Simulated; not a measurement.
The calculation used DFT PBE, scalar-relativistic, plane waves, PAW. Settings: cutoff 420 eV, Γ-centred meshes spaced at most about 0.3 Å⁻¹, and about 0.25 Å⁻¹ or finer for metals (2π included), Gaussian smearing. No spin polarisation in the final relaxations.

Temperature and zero-point effects are left out.

Two forms of ZnS2 were relaxed alike.

A.

```
Zn S
1.0
     5.99881    0.00000    0.00000
     0.00000    5.99881    0.00000
     0.00000    0.00000    5.99881
Zn S
4 8
Direct
  0.50000 0.50000 0.00000
  0.50000 0.00000 0.50000
  0.00000 0.50000 0.50000
  0.00000 0.00000 0.00000
  0.10047 0.89953 0.39953
  0.89953 0.39953 0.10047
  0.39953 0.10047 0.89953
  0.60047 0.60047 0.60047
  0.89953 0.10047 0.60047
  0.10047 0.60047 0.89953
  0.60047 0.89953 0.10047
  0.39953 0.39953 0.39953
```

B.

```
Zn S
1.0
     2.46835   -3.96857    0.00000
     2.46835    3.96857    0.00000
     0.00000    0.00000    4.81211
Zn S
1 2
Direct
  0.50000 0.50000 0.50000
  0.00000 0.50000 0.50000
  0.50000 0.00000 0.50000
```

Problem. Which form is favoured at zero pressure, and by what margin per atom?

Solution. A is lower, by 0.56 eV/atom. A has the pyrite type, space group Pa-3 (No. 205), 18.0 Å³/atom and a gap of 1.45 eV on its mesh; B has space group Cmmm (No. 65), 31.4 Å³/atom and no gap. Counting S atoms around Zn (those within 1.25 times the shortest such distance or 1.15 times the sum of covalent radii), A has Zn 6 and B has Zn 4. A holds S–S pairs (shortest 2.09 Å); in B the shortest S–S distance is 2.47 Å, near bonding range too. Origin: A is a Materials Project cell, relaxed; B was invented.

No dispersion correction is applied, so the spacing and binding between layers, chains or molecules are poorly described (Cmmm), and this can change margins and order among such cells. Kohn–Sham gaps at this level usually fall short of measured ones. A magnetic state wasn't ruled out in cells without spin, among them Cmmm. Cells relaxed within their symmetry can be saddle points.

The preference for pyrite fits Zn²⁺ with a filled 3d shell and S₂²⁻ pairs. At 2.09 Å the pair has a normal single bond, with the π* levels full and the σ* level empty, so a gap is expected. In the Cmmm cell the sulfur atoms instead form straight, evenly spaced chains within flat ZnS₂ sheets, and 2.47 Å is a much stretched contact. With about one p hole per sulfur, such a chain has a roughly half-filled σ band, which accounts for the missing gap and suggests a Peierls-type tendency to pair up. The symmetry fixes the even spacing and blocks that pairing, so the margin probably reflects lost S–S bonding as well as the open, planar surroundings of Zn; the two parts can't be separated here. Because pyrite is also much the denser form, compression should favour it further. The ordering doesn't show that pyrite ZnS₂ is stable against ZnS and sulfur, a relevant limit for a compound known from high-pressure synthesis.

Of two of the runs behind this (PBE cell relaxation; inputs of 3 to 12 atoms), the shorter needed 2 min of wall time and the longer 2.8 min, on one thread of Intel Xeon Platinum 8259CL (Skylake/Cascade Lake). Launch command: `dft run input.yaml --threads 1 --pin off --max-ram 2560MiB --backend cpu --events-out ev --progress --plain --runs-dir out`. The hosts were shared, so the times are rough. The program was a development build.
